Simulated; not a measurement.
Varying the input for HfSeS

The reference input for the program (plane-wave DFT with PAW):

```yaml
crystal:
  lattice:
    - [3.7020407655, 0.0, 0.0]
    - [-1.8510203827, 3.2060613488, 0.0]
    - [0.0, 0.0, 6.2831612907]
  atoms:
    - { symbol: Hf, position: [0.66666667, 0.33333333, 0.98812109] }
    - { symbol: Se, position: [0.0, 0.0, 0.24248426] }
    - { symbol: S, position: [0.33333333, 0.66666667, 0.76939465] }
basis:
  ecutwfc: 420
kpoints:
  mp_grid: { grid: [6, 6, 4] }
hamiltonian:
  xc: pbe
scf:
  occupations: { method: gaussian, width: 0.1 }
output:
  forces: true
  stress: true
  eigenvalues: true
```

Command:

```bash
dft run input.yaml --threads 1 --pin off --max-ram 1331MiB --backend cpu --events-out ev --progress --plain --runs-dir out
```

The run converges in 7 SCF iterations on 24 irreducible k-points: pressure 1.89 GPa, largest force 0.298 eV/Å, gap on the sampled k-points 0.77 eV.

These settings were drawn at random to show what each does; none of the numbers is a converged property of the crystal. Each trial's input is given as a difference from the reference's; energies are extrapolated to zero smearing where there is one, and pressure is positive in compression. Charged cells sit in a uniform background, and their pressures hang on that convention.

Trial 1 (volume scaled):

```diff
 crystal:
   lattice:
-    - [3.7020407655, 0.0, 0.0]
-    - [-1.8510203827, 3.2060613488, 0.0]
-    - [0.0, 0.0, 6.2831612907]
+    - [3.8559732395, 0.0, 0.0]
+    - [-1.9279866197, 3.3393707817, 0.0]
+    - [0.0, 0.0, 6.5444178848]
 basis:
-  ecutwfc: 420
+  ecutwfc: "8 Ha"
 scf:
+  eigensolver: { real_solve: false }
+  max_iter: 91
 output:
+  populations: true
```

The run converges in 8 SCF iterations on 24 irreducible k-points: energy 1.70 eV per atom above the reference, pressure -6.23 GPa (unreliable at so low a cutoff), largest force 0.984 eV/Å (unreliable too), gap on the sampled k-points 0.93 eV. It warns that the cutoff lies under the recommended one, 420 eV for these potentials.

Trial 2:

```diff
+total_charge: 0.1
```

The run converges in 9 SCF iterations on 24 irreducible k-points: pressure 2.00 GPa (with the neutralising background of the charged cell), largest force 0.463 eV/Å, no gap.

Trial 3:

```diff
 hamiltonian:
-  xc: pbe
+  xc: blyp
```

The run converges in 8 SCF iterations on 24 irreducible k-points: pressure 5.43 GPa, largest force 0.501 eV/Å, gap on the sampled k-points 0.81 eV. Forces of BLYP on these PAW sets can be off by 10 %.

Trial 4 (atoms moved):

```diff
 crystal:
   atoms:
-    - { symbol: Hf, position: [0.66666667, 0.33333333, 0.98812109] }
-    - { symbol: Se, position: [0.0, 0.0, 0.24248426] }
-    - { symbol: S, position: [0.33333333, 0.66666667, 0.76939465] }
+    - { symbol: Hf, position: [0.6700303714, 0.3318267803, 0.9882315565] }
+    - { symbol: Se, position: [-0.0084114849, 0.0020693036, 0.2374240852] }
+    - { symbol: S, position: [0.3371392205, 0.6679574583, 0.7719203545] }
 basis:
-  ecutwfc: 420
+  ecutwfc: 310
 kpoints:
-  mp_grid: { grid: [6, 6, 4] }
+  mp_grid: { grid: [3, 3, 2] }
 hamiltonian:
-  xc: pbe
+  xc: pbesol
 scf:
+  eigensolver: { kind: davidson, full_accuracy: true }
+  max_iter: 68
```

The run converges in 8 SCF iterations on 10 irreducible k-points: pressure 0.92 GPa, largest force 0.257 eV/Å, gap on the sampled k-points 0.83 eV. It warns that the cutoff lies under the recommended one, 420 eV for these potentials.

Trial 5:

```diff
 crystal:
+  symmetry: { tolerance: 0.001 }
 basis:
-  ecutwfc: 420
+  ecutwfc: "8 Ha"
 kpoints:
-  mp_grid: { grid: [6, 6, 4] }
+  mp_grid: { kspacing: 1.2 }
 scf:
-  occupations: { method: gaussian, width: 0.1 }
+  occupations: { method: cold }
+  max_iter: 20
+magnetization:
+  spin_polarized: true
+  per_species: { Gd: 2.0 }
```

The run converges in 12 SCF iterations on 2 irreducible k-points: energy 1.99 eV per atom above the reference, pressure 6.13 GPa (unreliable at so low a cutoff), largest force 0.263 eV/Å (unreliable too), gap on the sampled k-points 0.65 eV, cell moment 0.00 μB. It warns that the cutoff lies under the recommended one, 420 eV for these potentials; that no starting moments were given; that the state wasn't tested for a lower one.

Trial 6 (volume scaled):

```diff
 crystal:
   lattice:
-    - [3.7020407655, 0.0, 0.0]
-    - [-1.8510203827, 3.2060613488, 0.0]
-    - [0.0, 0.0, 6.2831612907]
+    - [3.6859285663, 0.0, 0.0]
+    - [-1.8429642831, 3.192107775, 0.0]
+    - [0.0, 0.0, 6.2558154151]
 kpoints:
-  mp_grid: { grid: [6, 6, 4] }
+  mp_grid: { kspacing: 0.92 }
 hamiltonian:
-  xc: pbe
+  xc: lda
+  hubbard:
+    sites: [{ species: Hf, l: d, u: 5.4, j: 0.38 }]
+    projectors: atomic
+  dispersion: d3bjatm
 scf:
-  occupations: { method: gaussian, width: 0.1 }
+  occupations: { method: gaussian }
```

The run converges in 12 SCF iterations on 6 irreducible k-points: pressure -1.16 GPa, largest force 0.074 eV/Å, gap on the sampled k-points 1.25 eV. It warns that the dispersion damping is borrowed from another functional. Under a U the state reached may not be the lowest.

Trial 7:

```diff
+total_charge: 2
 basis:
-  ecutwfc: 420
+  ecutwfc: 360
+  xc_grid: 2
 kpoints:
-  mp_grid: { grid: [6, 6, 4] }
+  mp_grid: { grid: [1, 4, 1] }
 hamiltonian:
-  xc: pbe
+  xc: lda
+  hubbard: { sites: [{ species: Hf, l: d, u_eff: 4.1 }] }
 scf:
-  occupations: { method: gaussian, width: 0.1 }
+  occupations: { method: cold }
+  n_extra_bands: 20
+  max_iter: 80
+  convergence: { dr2_threshold: "1e-7 eV" }
```

The run converges in 22 SCF iterations on 3 irreducible k-points: pressure 8.27 GPa (with the neutralising background of the charged cell), largest force 1.525 eV/Å, no gap. It warns that the cutoff lies under the recommended one, 420 eV for these potentials; that the count of filled bands differs between k-points; that the SCF threshold is loose for the stress; that the mesh lowers the symmetry.

Trial 8 (origin moved):

```diff
 crystal:
   atoms:
-    - { symbol: Hf, position: [0.66666667, 0.33333333, 0.98812109] }
-    - { symbol: Se, position: [0.0, 0.0, 0.24248426] }
-    - { symbol: S, position: [0.33333333, 0.66666667, 0.76939465] }
+    - { symbol: Hf, position: [1.3636666667, 1.1523333333, 1.77212109] }
+    - { symbol: Se, position: [0.697, 0.819, 1.02648426] }
+    - { symbol: S, position: [1.0303333333, 1.4856666667, 1.55339465] }
 basis:
-  ecutwfc: 420
+  ecutwfc: "22 Ry"
 hamiltonian:
-  xc: pbe
+  xc: lda
+  dispersion: none
 scf:
-  occupations: { method: gaussian, width: 0.1 }
+  occupations: { method: fermi_dirac, width: "300 K" }
+  lower_state_search: "off"
```

The run converges in 8 SCF iterations on 24 irreducible k-points: pressure -3.54 GPa, largest force 0.224 eV/Å, gap on the sampled k-points 0.63 eV. It warns that the cutoff lies under the recommended one, 420 eV for these potentials.

Wall-clock times with 3 atoms in the input: LDA+D3(BJ)+ATM+U single point, 7.4 s; LDA single point, 9.9 s; PBE single point (4 runs), 5 to 14 s each; PBEsol single point, 14 s; BLYP single point, 17 s; LDA+U single point, 17 s. They ran on one thread (processor not recorded). The times give a sense of scale, and aren't a controlled comparison. The program was a development build.
